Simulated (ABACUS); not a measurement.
# CdO (P6_3mc) in ABACUS: a series of runs

One crystal, CdO, is run at these levels: PBE; tasks: single point.

Everything below comes from runs of ABACUS 3.10.1. Logs are shortened: lines on timing, memory, paths and dates and some standing lists are left out, and cuts for length are marked.

## (1) Starting point

Symmetry: P6_3mc, No. 186, hexagonal system. Conventional cell: a = 3.644 Å, b = 3.644 Å, c = 5.728 Å, α = 90.00°, β = 90.00°, γ = 120.00°. Around Cd (site symmetry 3m) lie 4 O at 2.20 to 2.22 Å. O (site symmetry 3m) is surrounded by 4 Cd at 2.20 to 2.22 Å.

Measurements of this composition are mostly on another form, of space group No. 225.

## (2) Single point, PBE

INPUT reads:

```
INPUT_PARAMETERS
suffix              CdO
calculation         scf
basis_type          lcao
pseudo_dir          ./
orbital_dir         ./
symmetry            1
dft_functional      pbe
ecutwfc             103
pseudo_rcut         7
nspin               1
nbands              32
ks_solver           genelpa
smearing_method     fd
smearing_sigma      0.00367493
scf_thr             1e-07
scf_nmax            100
mixing_type         broyden
mixing_beta         0.7
cal_force           1
cal_stress          1
out_mul             1
```

STRU reads:

```
ATOMIC_SPECIES
Cd 112.4140 Cd.upf
O 15.9990 O.upf

NUMERICAL_ORBITAL
Cd_confined-atom_7au_3s2p2d1f.orb
O_confined-atom_6au_2s2p1d.orb

LATTICE_CONSTANT
1.8897261246

LATTICE_VECTORS
3.6438946123 0.0000000000 0.0000000000
-1.8219473062 3.1557053030 0.0000000000
0.0000000000 0.0000000000 5.7284941100

ATOMIC_POSITIONS
Direct

Cd
0.0
2
0.3333333333 0.6666666667 0.9986615200 1 1 1
0.6666666667 0.3333333333 0.4986615200 1 1 1

O
0.0
2
0.3333333333 0.6666666667 0.3862384800 1 1 1
0.6666666667 0.3333333333 0.8862384800 1 1 1
```

KPT reads:

```
K_POINTS
0
Gamma
8 8 5 0 0 0
```

Potentials or basis: PseudoDojo NC SR 0.4.1 PBE standard, DZP LCAO (the cutoffs set its grid).

Started as:

```bash
$ OMP_NUM_THREADS=1 mpirun -np 4 abacus > log
```

running log:

```text
ABACUS v3.10.1

               Atomic-orbital Based Ab-initio Computation at UStc

 ------------------------------------------------------------------------------------

 READING GENERAL INFORMATION
                           global_out_dir = OUT.CdO/
                           global_in_card = INPUT
                               pseudo_dir = ./
                              orbital_dir = ./
                                    DSIZE = 4
                                    GSIZE = 1

 READING UNITCELL INFORMATION
                                    ntype = 2
                  lattice constant (Bohr) = 1.88973
              lattice constant (Angstrom) = 1

 READING ATOM TYPE 1
                               atom label = Cd
                      L=0, number of zeta = 3
                      L=1, number of zeta = 2
                      L=2, number of zeta = 2
                      L=3, number of zeta = 1
             number of atom for this type = 2

 READING ATOM TYPE 2
                               atom label = O
                      L=0, number of zeta = 2
                      L=1, number of zeta = 2
                      L=2, number of zeta = 1
             number of atom for this type = 2

                        TOTAL ATOM NUMBER = 4
DIRECT COORDINATES
    atom                   x                   y                   z     mag                  vx                  vy                  vz
taud_Cd1            0.3333333333        0.6666666667        0.9986615200  0.0000        0.0000000000        0.0000000000        0.0000000000
taud_Cd2            0.6666666667        0.3333333333        0.4986615200  0.0000        0.0000000000        0.0000000000        0.0000000000
taud_O1            0.3333333333        0.6666666667        0.3862384800  0.0000        0.0000000000        0.0000000000        0.0000000000
taud_O2            0.6666666667        0.3333333333        0.8862384800  0.0000        0.0000000000        0.0000000000        0.0000000000

                          Volume (Bohr^3) = 444.528
                             Volume (A^3) = 65.8722

 Lattice vectors: (Cartesian coordinate: in unit of a_0)
             +3.64389                  +0                  +0
             -1.82195            +3.15571                  +0
                   +0                  +0            +5.72849
 Reciprocal vectors: (Cartesian coordinate: in unit of 2 pi/a_0)
            +0.274432           +0.158443                  -0
                   -0           +0.316886                  -0
                   +0                  -0           +0.174566
 The esolver type has been set to : ksdft_lcao

                PAO radial cut off (Bohr) = 7

 Read in pseudopotential file is Cd.upf
                     pseudopotential type = NC
          exchange-correlation functional = PBE
                 nonlocal core correction = 1
                        valence electrons = 20
                                     lmax = 2
                           number of zeta = 4
                     number of projectors = 6
                           L of projector = 0
[... 5 lines left out ...]
                PAO radial cut off (Bohr) = 7

 Read in pseudopotential file is O.upf
                     pseudopotential type = NC
          exchange-correlation functional = PBE
                 nonlocal core correction = 1
                        valence electrons = 6
                                     lmax = 2
                           number of zeta = 2
                     number of projectors = 5
                           L of projector = 0
                           L of projector = 0
                           L of projector = 1
                           L of projector = 1
                           L of projector = 2
     initial pseudo atomic orbital number = 28

 SETUP THE ELECTRONS NUMBER
            electron number of element Cd = 20
      total electron number of element Cd = 40
             electron number of element O = 6
       total electron number of element O = 12
            AUTOSET number of electrons:  = 52
                           occupied bands = 26
                                   NLOCAL = 78
                                   NBANDS = 32
                                   NBANDS = 32
                                   NLOCAL = 78

%%%%%%%%%%%%%%%%%%%%%%%%%%%%%%%%%%%%%%%%%%%%%%%%%%%%%%%%%%%%%%%%%%%%%%%%%%%%%%%%%%%%%%%%%%%%%%%%%%%%%%%%%%
 Warning: the number of valence electrons in pseudopotential > 12 for Cd: [Kr] 4d10 5s2
 Pseudopotentials with additional electrons can yield (more) accurate outcomes, but may be less efficient.
 If you're confident that your chosen pseudopotential is appropriate, you can safely ignore this warning.
%%%%%%%%%%%%%%%%%%%%%%%%%%%%%%%%%%%%%%%%%%%%%%%%%%%%%%%%%%%%%%%%%%%%%%%%%%%%%%%%%%%%%%%%%%%%%%%%%%%%%%%%%%

[... 85 lines left out ...]
                                    ibrav = 4
                       right hand lattice = 1
(for k-lattice: )
                             BRAVAIS TYPE = 4
                     BRAVAIS LATTICE NAME = 04. Hexagonal cell
                                    ibrav = 4
                       right hand lattice = 1
                        ROTATION MATRICES = 24
                               nkstot_ibz = 30
K-POINTS REDUCTION ACCORDING TO SYMMETRY
     IBZ    DIRECT_X    DIRECT_Y    DIRECT_Z  WEIGHT  ibz2bz
       1  0.00000000  0.00000000  0.00000000  0.0031       0
       2 -0.12500000  0.12500000  0.00000000  0.0187       1
       3 -0.25000000  0.25000000  0.00000000  0.0187       2
       4 -0.37500000  0.37500000  0.00000000  0.0187       3
       5  0.50000000  0.50000000  0.00000000  0.0094       4
       6 -0.12500000  0.25000000  0.00000000  0.0187       9
[... 22 lines left out ...]
      29  0.50000000  0.25000000  0.40000000  0.0375     146
      30  0.37500000  0.37500000  0.40000000  0.0375     147

                               nkstot now = 30
[... K-POINTS DIRECT COORDINATES: 30 rows ...]

           k-point number in this process = 30
       minimum distributed K point number = 30
[... stars of the k points ...]

[... K-POINTS CARTESIAN COORDINATES: 30 rows ...]

[... K-POINTS DIRECT COORDINATES: 30 rows ...]

 SETUP PLANE WAVES FOR WAVE FUNCTIONS
     energy cutoff for wavefunc (unit:Ry) = 103
              fft grid for wave functions = [ 45, 45, 72 ]
                    number of plane waves = 10227
                         number of sticks = 397

 PARALLEL PW FOR WAVE FUNCTIONS
     PROC   COLUMNS(POT)             PW
        1             99           2557
        2            100           2560
        3             99           2555
        4             99           2555
 --------------- sum -------------------
        4            397          10227

 SET NONLOCAL PSEUDOPOTENTIAL PROJECTORS
 SET NONLOCAL PSEUDOPOTENTIAL PROJECTORS
 max number of nonlocal projetors among all species is 6

 -------------------------------------------
 SELF-CONSISTENT
 -------------------------------------------

 SETUP SEARCHING RADIUS FOR PROGRAM TO SEARCH ADJACENT ATOMS
                  longest orb rcut (Bohr) = 7
   longest nonlocal projector rcut (Bohr) = 1.5
                     search radius (Bohr) = 17
              searching radius is (Bohr)) = 17
         searching radius unit is (Bohr)) = 1.89
                         PeriodicBoundary = 1
                        Radius(unit:lat0) = 9
                                   glayer = [ 4, 4, 3 ]
                             glayer_minus = [ 3, 3, 2 ]

Find the coordinate range of the input atom(unit:lat0).
                                  min_tau = [ -16.4, -8.42, -9.24 ]
                                  max_tau = [ 18.2, 11.6, 17.2 ]
                                BoxNumber = [ 7, 7, 5 ]

 SETUP EXTENDED REAL SPACE GRID FOR GRID INTEGRATION
                          real space grid = [ 45, 45, 72 ]
                 big cell numbers in grid = [ 9, 9, 24 ]
             meshcell numbers in big cell = [ 5, 5, 3 ]
                        extended fft grid = [ 11, 11, 16 ]
                dimension of extened grid = [ 32, 32, 57 ]
                            UnitCellTotal = 75
              Atom number in sub-FFT-grid = 4
    Local orbitals number in sub-FFT-grid = 78
                                ParaV.nnr = 49099
                                 init_chg = atomic

 LCAO ALGORITHM --------------- ION=   1  ELEC=   1--------------------------------

 Density error is 0.0805884282499
----------------------------------------------------------
     Energy           Rydberg                 eV
----------------------------------------------------------
 E_KohnSham     -766.9099924123      -10434.3457499445
 E_Harris       -765.9850320520      -10421.7610186198
 E_Fermi        0.5498508377         7.4811044432
----------------------------------------------------------
[... 91 lines left out ...]
 Density error is 7.88370074325e-08
----------------------------------------------------------
     Energy           Rydberg                 eV
----------------------------------------------------------
 E_KohnSham     -767.4395078677      -10441.5501773163
 E_KS(sigma->0) -767.4394616140      -10441.5495480025
 E_Harris       -767.4395046867      -10441.5501340372
 E_band         -65.6378237515       -893.0484073399
 E_one_elec     -434.3922130855      -5910.2092647930
 E_Hartree      235.9197598724       3209.8530050565
 E_xc           -113.6617378999      -1546.4472800209
 E_Ewald        -455.3052242473      -6194.7453789312
 E_entropy(-TS) -0.0000925074        -0.0012586276
 E_descf        0.0000000000         0.0000000000
 E_exx          0.0000000000         0.0000000000
 E_Fermi        0.6527345018         8.8809085057
----------------------------------------------------------

 charge density convergence is achieved
 final etot is -10441.550177 eV
 EFERMI = 8.8809085057 eV

 STATE ENERGY(eV) AND OCCUPATIONS    NSPIN == 1
 1/30 kpoint (Cartesian) = 0.0000 0.0000 0.0000 (1964 pws)
       1       -91.4106     0.00625000
       2       -91.4103     0.00625000
       3       -52.5141     0.00625000
       4       -52.5078     0.00625000
       5       -52.4946     0.00625000
       6       -52.4946     0.00625000
[... 194 lines left out ...]
      31        19.2926        0.00000
      32        20.7302        0.00000

[... levels at 24 further k points ...]

 correction force for each atom along direction 1 is -0.00136171
 correction force for each atom along direction 2 is 0.000531592
 correction force for each atom along direction 3 is -5.65638e-06
------------------------------------------------------------------------------------------
 TOTAL-FORCE (eV/Angstrom)
------------------------------------------------------------------------------------------
                       Cd1         0.0000000000         0.0000000000        -0.0078523205
                       Cd2         0.0000000000         0.0000000000        -0.0078523205
                        O1         0.0000000000         0.0000000000         0.0078523205
                        O2         0.0000000000         0.0000000000         0.0078523205
------------------------------------------------------------------------------------------

----------------------------------------------------------------
 TOTAL-STRESS (KBAR)
----------------------------------------------------------------
        36.9047930398         0.0000000006         0.0000000000
         0.0000000006        36.9047930389         0.0000000000
         0.0000000000        -0.0000000000        33.9437801711
----------------------------------------------------------------
 TOTAL-PRESSURE: 35.917789 KBAR

 --------------------------------------------
 !FINAL_ETOT_IS -10441.5501773162613972 eV
 --------------------------------------------
```

Run time: 12 s. Hardware: 4 MPI ranks of Intel Xeon Platinum 8488C (Sapphire Rapids), shared host; peak memory 0.48 GiB.

Results:

```
Free energy            : -10441.5502 eV
Pressure               : 3.6 GPa
Largest force          : 0.008 eV/Å
Band gap on the k mesh : none (metal or under the smearing width)
Mulliken charges       : Cd +0.63; O -0.63 e
```

Forces on the atoms (eV/Å):
```
Cd   0.000  0.000 -0.008
Cd   0.000  0.000 -0.008
O    0.000  0.000  0.008
O    0.000  0.000  0.008
```

Stress tensor (GPa, compression positive):
```
3.69 0.00 0.00
0.00 3.69 0.00
0.00 0.00 3.39
```

Caveat: the atomic orbitals were generated for these runs and aren't a published set; Mulliken charges move with the basis; the basis of atomic orbitals isn't converged, which shifts pressures, moduli and gaps.

## (3) Single point, PBE

INPUT, as its differences from that of step 2:

```diff
@@ -11,3 +11,3 @@
 nspin               1
-nbands              32
+nbands              28
 ks_solver           genelpa
```

STRU, as its differences from that of step 2:

```diff
@@ -5,4 +5,4 @@
 NUMERICAL_ORBITAL
-Cd_confined-atom_7au_3s2p2d1f.orb
-O_confined-atom_6au_2s2p1d.orb
+Cd_confined-atom_7au_2s1p1d.orb
+O_confined-atom_6au_1s1p.orb
```

KPT is that of step 2.

Potentials or basis: PseudoDojo NC SR 0.4.1 PBE standard, SZ LCAO (the cutoffs set its grid).

Started as:

```bash
$ OMP_NUM_THREADS=1 mpirun -np 4 abacus > log
```

Wall time 4.7 s (4 MPI ranks of Intel Xeon Platinum 8488C (Sapphire Rapids), shared host); peak memory 0.36 GiB.

These settings aren't checked as converged: the numbers below hold their error.

What came out:

```yaml
Free_energy: -10433.0374 eV
Pressure: 17.8 GPa
Largest_force: 0.126 eV/Å
Band_gap_on_the_k_mesh: none (metal or under the smearing width)
Mulliken_charges: Cd +0.88; O -0.88, -0.89 e
```

Caveat: the atomic orbitals were generated for these runs and aren't a published set; Mulliken charges move with the basis; the basis of atomic orbitals isn't converged, which shifts pressures, moduli and gaps.
